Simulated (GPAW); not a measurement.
A run of GPAW 26.7.0 is set up as follows.

The input run.py:

```python
from ase.dft.bandgap import bandgap
from ase.io import read, write
from ase.units import Bohr, GPa
from gpaw import GPAW, PW
from gpaw.elf import elf_from_dft_calculation

atoms = read('POSCAR')

calc = GPAW(mode=PW(800),
            xc='PBE',
            kpts={'size': (10, 10, 10), 'gamma': True},
            occupations={'name': 'fermi-dirac', 'width': 0.05},
            nbands=21,
            convergence={'density': 1e-05, 'energy': 1e-05},
            maxiter=150,
            txt='gpaw.txt')
atoms.calc = calc
energy = atoms.get_potential_energy()
forces = atoms.get_forces()
stress = atoms.get_stress()
calc.write('gs.gpw')
write('result.traj', atoms)
print(f'Energy: {energy:.6f} eV')
print('Forces (eV/A):')
print(forces.round(4))
print('Stress (GPa):', (stress / GPa).round(3))
print('Fermi level:', round(calc.get_fermi_level(), 4), 'eV')
print(f'Gap: {bandgap(calc)[0]:.4f} eV, direct: {bandgap(calc, direct=True)[0]:.4f} eV')

# fields on the real-space grid
write('density.cube', atoms, data=calc.get_pseudo_density() * Bohr**3)
write('potential.cube', atoms, data=calc.get_electrostatic_potential())
write('elf.cube', atoms, data=elf_from_dft_calculation(calc).data)

path = atoms.cell.bandpath('GXYSGZS1NPY1Z,XP', npoints=80, eps=1e-4)
bs_calc = calc.fixed_density(kpts=path, symmetry='off', nbands=33,
                             convergence={'bands': 'CBM+6.0', 'eigenstates': 1e-6}, txt='bands.txt')
bs = bs_calc.band_structure()
bs.write('bs.json')
print(f'Gap on the path: {bandgap(bs_calc)[0]:.4f} eV')
```

File POSCAR:

```
BaO2
1.0
   -1.9008000000      1.9008000000      3.3893000000
    1.9008000000     -1.9008000000      3.3893000000
    1.9008000000      1.9008000000     -3.3893000000
Ba O
1 2
Direct
    0.0000000000      0.0000000000      0.0000000000
    0.6093000000      0.6093000000      0.0000000000
    0.3907000000      0.3907000000      0.0000000000
```

Potentials or basis: GPAW PAW data sets (gpaw-data 1.2.1), pw.

Command:

```sh
$ OMP_NUM_THREADS=1 python run.py
```

Problem. Estimate the band gap on the k mesh.

Solution. 2.19 eV, direct.

Problem. What does it give for the band gap along the path?

Solution. 2.19 eV, direct.

Problem. Predict the largest force.

Solution. 0.103 eV/Å.

Problem. Estimate the pressure.

Solution. 4.1 GPa.

Levels at the corners of the path, in eV from the valence-band top:
```
point  band 9  band 10  band 11  band 12  band 13  band 14
    Γ   -3.50    -1.18    -1.18     3.35     4.71     5.23
    X   -3.14    -2.29    -0.24     4.94     6.39     6.61
    Y   -3.31    -1.56    -0.18     4.81     6.02     6.79
    S   -4.31    -0.28    -0.18     4.54     4.59     5.69
    Γ   -3.50    -1.18    -1.18     3.35     4.71     5.23
    Z   -3.49     0.00     0.00     2.19     4.44     6.00
   S1   -4.31    -0.28    -0.18     4.54     4.59     5.69
    N   -4.60    -0.46    -0.34     3.17     5.01     6.04
    P   -3.26    -1.19    -1.19     3.55     6.54     6.54
   Y1   -3.31    -1.56    -0.18     4.81     6.02     6.79
    Z   -3.49     0.00     0.00     2.19     4.44     6.00
    X   -3.14    -2.29    -0.24     4.94     6.39     6.61
    P   -3.26    -1.19    -1.19     3.55     6.54     6.54
```

Caveat: spin-orbit coupling is left out, which moves the levels of the heavy elements. PBE gaps usually lie below the measured ones, often by a third to a half.

Time and hardware: the PBE band structure behind this (3 atoms in its input) took 3.5 min on one thread of Arm Neoverse V1. The host was shared, so the time is rough.
